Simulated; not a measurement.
Input, command and steps of a relaxation.

```yaml
crystal:
  lattice:
    - [3.8205153175, 2.205775547, 5.5279109669]
    - [-3.8205153175, 2.205775547, 5.5279109669]
    - [0.0, -4.411551094, 5.5279109669]
  atoms:
    - { symbol: Na, position: [0.9661880342, 0.5338119658, 0.25] }
    - { symbol: Na, position: [0.25, 0.9661880342, 0.5338119658] }
    - { symbol: Na, position: [0.5338119658, 0.25, 0.9661880342] }
    - { symbol: Na, position: [0.0338119658, 0.4661880342, 0.75] }
    - { symbol: Na, position: [0.75, 0.0338119658, 0.4661880342] }
    - { symbol: Na, position: [0.4661880342, 0.75, 0.0338119658] }
    - { symbol: S, position: [0.1385028227, 0.1385028227, 0.1385028227] }
    - { symbol: S, position: [0.3614971773, 0.3614971773, 0.3614971773] }
    - { symbol: S, position: [0.8614971773, 0.8614971773, 0.8614971773] }
    - { symbol: S, position: [0.6385028227, 0.6385028227, 0.6385028227] }
    - { symbol: Au, position: [0.0, 0.0, 0.0] }
    - { symbol: Au, position: [0.5, 0.5, 0.5] }
basis:
  ecutwfc: 420
kpoints:
  mp_grid: { grid: [6, 6, 6] }
hamiltonian:
  xc: pbe
scf:
  occupations: { method: gaussian, width: 0.02 }
output:
  forces: true
  stress: true
  eigenvalues: true
relax:
  adjacent_minimum: "off"
  f_tol: 0.01
  max_steps: 30
  cell: { stress_tol: 0.1, fix: [volume] }
```

```bash
dft run input.yaml --threads 2 --pin off --max-ram 5120MiB --backend cpu --events-out ev --progress --plain --runs-dir out
```

These are results of an electronic-structure code, DFT PBE, scalar-relativistic, plane waves, PAW, not measurements.

The volume is held at 0.97 times that of the relaxed cell.

Of 4 frames 3 are shown, positions in Å and forces in eV/Å; the SCF threshold varies from step to step. Steps run on the plane waves of an earlier cell, with a Pulay correction in the pressure. The basis is chosen afresh for the last frame, the zero of the energies, and at times for earlier ones too; energy and pressure step there, also at an unchanged geometry.

```xyz
12
Lattice="3.8205 2.2058 5.5279 -3.8205 2.2058 5.5279 0.0000 -4.4116 5.5279" Properties=species:S:1:pos:R:3:forces:R:3 pbc="T T T" step=1 free_energy_over_end_meV_per_atom=0.84 pressure_GPa=1.25
Na    1.6519    2.2058    9.6738    0.0043    0.0000    0.0000
Na   -2.7362    0.3277    9.6738   -0.0021    0.0037    0.0000
Na    1.0843   -2.5335    9.6738   -0.0021   -0.0037    0.0000
Na   -1.6519   -2.2058    6.9099   -0.0043    0.0000    0.0000
Na    2.7362   -0.3277    6.9099    0.0021   -0.0037    0.0000
Na   -1.0843    2.5335    6.9099    0.0021    0.0037    0.0000
S     0.0000    0.0000    2.2969    0.0000    0.0000    0.2515
S     0.0000    0.0000    5.9950    0.0000    0.0000   -0.2515
S     0.0000    0.0000   14.2868    0.0000    0.0000   -0.2515
S     0.0000    0.0000   10.5888    0.0000    0.0000    0.2515
Au    0.0000    0.0000    0.0000    0.0000    0.0000    0.0000
Au    0.0000    0.0000    8.2919    0.0000    0.0000    0.0000
12
Lattice="3.8132 2.2016 5.5490 -3.8132 2.2016 5.5490 0.0000 -4.4031 5.5490" Properties=species:S:1:pos:R:3:forces:R:3 pbc="T T T" step=2 free_energy_over_end_meV_per_atom=0.01 pressure_GPa=0.91
Na    1.6482    2.2016    9.7108   -0.0022    0.0000    0.0000
Na   -2.7307    0.3266    9.7108    0.0011   -0.0019    0.0000
Na    1.0825   -2.5282    9.7108    0.0011    0.0019    0.0000
Na   -1.6482   -2.2016    6.9363    0.0022    0.0000    0.0000
Na    2.7307   -0.3266    6.9363   -0.0011    0.0019    0.0000
Na   -1.0825    2.5282    6.9363   -0.0011   -0.0019    0.0000
S     0.0000    0.0000    2.3146    0.0000    0.0000    0.0186
S     0.0000    0.0000    6.0090    0.0000    0.0000   -0.0186
S     0.0000    0.0000   14.3326    0.0000    0.0000   -0.0186
S     0.0000    0.0000   10.6381    0.0000    0.0000    0.0186
Au    0.0000    0.0000    0.0000    0.0000    0.0000    0.0000
Au    0.0000    0.0000    8.3236    0.0000    0.0000    0.0000
12
Lattice="3.8114 2.2005 5.5544 -3.8114 2.2005 5.5544 0.0000 -4.4010 5.5544" Properties=species:S:1:pos:R:3:forces:R:3 pbc="T T T" step=4 free_energy_over_end_meV_per_atom=0.00 pressure_GPa=0.87
Na    1.6476    2.2005    9.7202   -0.0019    0.0000    0.0000
Na   -2.7295    0.3266    9.7202    0.0010   -0.0017    0.0000
Na    1.0819   -2.5272    9.7202    0.0010    0.0017    0.0000
Na   -1.6476   -2.2005    6.9430    0.0019    0.0000    0.0000
Na    2.7295   -0.3266    6.9430   -0.0010    0.0017    0.0000
Na   -1.0819    2.5272    6.9430   -0.0010   -0.0017    0.0000
S     0.0000    0.0000    2.3164    0.0000    0.0000   -0.0003
S     0.0000    0.0000    6.0151    0.0000    0.0000    0.0003
S     0.0000    0.0000   14.3467    0.0000    0.0000    0.0003
S     0.0000    0.0000   10.6480    0.0000    0.0000   -0.0003
Au    0.0000    0.0000    0.0000    0.0000    0.0000    0.0000
Au    0.0000    0.0000    8.3316    0.0000    0.0000    0.0000
```

The run took 71 s on 2 threads of Arm Neoverse V2 (shared host), peak memory 0.81 GiB.

Spin–orbit coupling is left out, which can shift energies with elements as heavy as these.